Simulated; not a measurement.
Runs of the program on Sn2Pt. The structure is cubic, space group Fm-3m (No. 225). The conventional cell has a = 6.425 Å, b = 6.425 Å, c = 6.425 Å, α = 90.00°, β = 90.00°, γ = 90.00°. Pt (site symmetry m-3m) is surrounded by 8 Sn at 2.78 Å. Sn (site symmetry -43m) has 4 Pt at 2.78 Å as nearest neighbours.

```tsv
level	cell	target pressure (GPa)	gap on the mesh (eV)	pressure (GPa)	relaxed volume (Å³/atom)
r2SCAN+D4	relaxed	-	none	0.0	(a)
r2SCAN+D3(BJ)-ATM	relaxed	-	none	0.0	22.49
r2SCAN+D3(BJ)	relaxed	-	none	0.0	22.39
r2SCAN	relaxed to 10 GPa	10	none	10.0	-
r2SCAN	relaxed to 30 GPa	30	none	30.0	-
r2SCAN	relaxed to 20 GPa	20	none	20.0	-
r2SCAN	relaxed to 2 GPa	2	none	2.0	-
r2SCAN	relaxed	-	none	0.0	22.72
r2SCAN	relaxed	0	none	0.0	22.72
r2SCAN+rVV10	relaxed	-	none	0.0	22.44
r2SCAN	relaxed to 5 GPa	5	none	5.0	-
```

Alike in all rows: task relaxation of cell and atoms; potentials or basis built-in PAW; no spin polarisation; k mesh 7 × 7 × 7; cutoff (eV) 500; smearing fermi-dirac 0.05 eV.

**Question.** Estimate the missing entries.

**Answer.** (a) 22.51.

Caveats: the plane-wave basis is chosen anew once the cell has moved, so the energies of steps on either side of that aren't comparable; the PAW data sets come from PBE, with cores solved anew for the run's functional, which leaves a small shift of forces and pressure; pairwise dispersion overbinds metals, which lowers pressure and volume (some runs); the dispersion damping was fitted for another functional or another form of the correction (some runs).

A k mesh can miss the band edges, and the runs leave out spin-orbit coupling on Pt, Sn.

A gap of «none» marks a metal or a gap under the smearing width.

Cost: 11 timed runs behind this (inputs of 3 atoms) took 7.8 to 21 s of wall time each (median 14 s), on 2 threads of Arm Neoverse V2 or Intel Xeon 6975P-C (Granite Rapids). For example: r2SCAN+D4 cell relaxation, 8.3 s; r2SCAN+D3(BJ) cell relaxation, 8.4 s; r2SCAN cell relaxation (7 runs), 7.8 to 21 s each. This isn't a like-for-like benchmark. The hosts were shared, so the times are rough. The program was a development build.
